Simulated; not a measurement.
LaSi3Rh:

```
CELL_PARAMETERS angstrom
-2.13487 2.13487 4.93463
2.13487 -2.13487 4.93463
2.13487 2.13487 -4.93463
ATOMIC_POSITIONS crystal
La 0.99950 0.99950 0.00000
Rh 0.65453 0.65453 0.00000
Si 0.76202 0.26202 0.50000
Si 0.26202 0.76202 0.50000
Si 0.41193 0.41193 0.00000
```

The cell is a database's computed one.

Base run:

| Property | Result |
| --- | --- |
| Program | unnamed code |
| Functional | PBEsol |
| Potentials or basis | built-in PAW |
| Cutoff | 420 eV |
| Density cutoff | 1680 eV |
| k mesh | 9 × 9 × 9 |
| Occupations | fermi-dirac, width 0.05 eV |
| Spin | no spin polarisation |
| Hubbard terms | La f U = 6 eV, Rh d U = 6 eV |

Its results: band gap on the k mesh none (metal or under the smearing width); pressure -1.9 GPa; largest force 0.206 eV/Å.

Task: After a change of settings the same cell gave: band gap on the k mesh none (metal or under the smearing width); pressure -2.5 GPa; largest force 0.099 eV/Å. Which change was it?
A. hubbard terms from La f U = 6 eV, Rh d U = 6 eV to La f U = 2 eV, Rh d U = 2 eV
B. functional from PBEsol to BLYP; hubbard terms from La f U = 6 eV, Rh d U = 6 eV to none; hubbard projectors from ortho-atomic (the default) to none
C. functional from PBEsol to LDA; hubbard terms from La f U = 6 eV, Rh d U = 6 eV to none; hubbard projectors from ortho-atomic (the default) to none
D. functional from PBEsol to r2SCAN; cutoff from 420 eV to 500 eV; density cutoff from 1680 eV to 2000 eV; hubbard terms from La f U = 6 eV, Rh d U = 6 eV to none; hubbard projectors from ortho-atomic (the default) to none

Result: A.

Caveats: the magnetic or orbital state may not be the lowest; U without spin polarisation on a metal has little footing; the PAW data sets come from PBE, with cores solved anew for the run's functional, which leaves a small shift of forces and pressure; the U is typed as a test and isn't derived for this compound; the density of states is complete only up to the lowest level of the last band computed.

Not every run made on this cell is shown here.

Timing: 12 timed runs behind this (inputs of 5 atoms) needed 8.2 s to 2.2 min of wall time each (median 64 s), on 1 to 2 threads of various AMD EPYC, Arm Neoverse and Intel Xeon processors. Of these: BLYP band structure, 8.2 s on 2 threads; r2SCAN band structure, 15 s on 2 threads; LDA band structure, 17 s on 2 threads; PBEsol band structure, 28 s on 2 threads; PBEsol band structure with spin-orbit coupling, 2.2 min on 2 threads. Each time covers all that its run computed. The hosts were shared, so the times are rough. The program was a development build.
